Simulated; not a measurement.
# Settings and field gradients in GaAsO₄

Cell: a measured structure from the Crystallography Open Database (COD), atoms as given.

```cif
data_GaAsO4
_symmetry_space_group_name_H-M 'P3_121'
_symmetry_Int_Tables_number 152
_cell_length_a 5.0400
_cell_length_b 5.0400
_cell_length_c 11.4080
_cell_angle_alpha 90.000
_cell_angle_beta 90.000
_cell_angle_gamma 120.000
loop_
_atom_site_label
_atom_site_type_symbol
_atom_site_symmetry_multiplicity
_atom_site_Wyckoff_symbol
_atom_site_fract_x
_atom_site_fract_y
_atom_site_fract_z
Ga Ga 3 a 0.4542 0.0000 0.3333
As As 3 b 0.4539 0.0000 0.8333
O7 O 6 c 0.4010 0.3120 0.3851
O13 O 6 c 0.4020 0.2890 0.8736
```

One atom of each set is listed.

Reference run. Method: Kohn–Sham DFT, PBE, plane waves and PAW, scalar-relativistic, 420 eV cutoff, Γ-centred 5×5×2 k-points, Fermi–Dirac smearing 0.02 eV.

It gives V_zz (10²¹ V/m²) O13 13.75 (η 0.40), Ga 2.14 (η 0.64), As 1.06 (η 0.43), among others. Each of these runs changes the input as listed (caps on SCF iterations aside):

A. kpoints.mp_grid.grid: [5, 5, 2] → [2, 2, 1]; scf.convergence.dr2_threshold: not typed → 1e-06
B. kpoints.mp_grid.grid: [5, 5, 2] → [1, 1, 1]

(1) How does each run end, and how far do the gradients move?

## Answers

(1) 

```csv
run,O13 V_zz (η),Ga V_zz (η),As V_zz (η),"largest change of a gradient tensor, all atoms",note
A,13.75 (0.40),2.11 (0.62),1.06 (0.41),0.07,converged; mesh coarser than the reference's
B,12.42 (0.61),-1.64 (0.06),2.64 (0.47),3.28,converged; mesh coarser than the reference's; on Ga and As the largest value lies along another axis
```

Run B moves them most, on As (V_zz from 1.06 to 2.64). Run B holds the Γ point alone as its k-mesh, so its numbers aren't properties of the crystal.

Run A changes kpoints.mp_grid.grid, scf.convergence.dr2_threshold together, so the table can't tell their shares apart.

On the reference run: The calculated pressure of 9 GPa (PBE) comes largely from the unrelaxed atoms: it is 1.9 GPa once they are relaxed in the same cell. The largest force is 1.1 eV/Å, so the atoms aren't at the calculated equilibrium and relaxing them would move these values.

Cost: 4 timed runs behind this (inputs of 18 atoms) took 4.7 to 57 s of wall time each, on one thread of Intel Xeon 6975P-C (Granite Rapids). Launch command: `dft run input.yaml --threads 1 --pin off --max-ram 2560MiB --backend cpu --events-out ev --progress --plain --runs-dir out`. The hosts were shared with other jobs. The program was a development build.
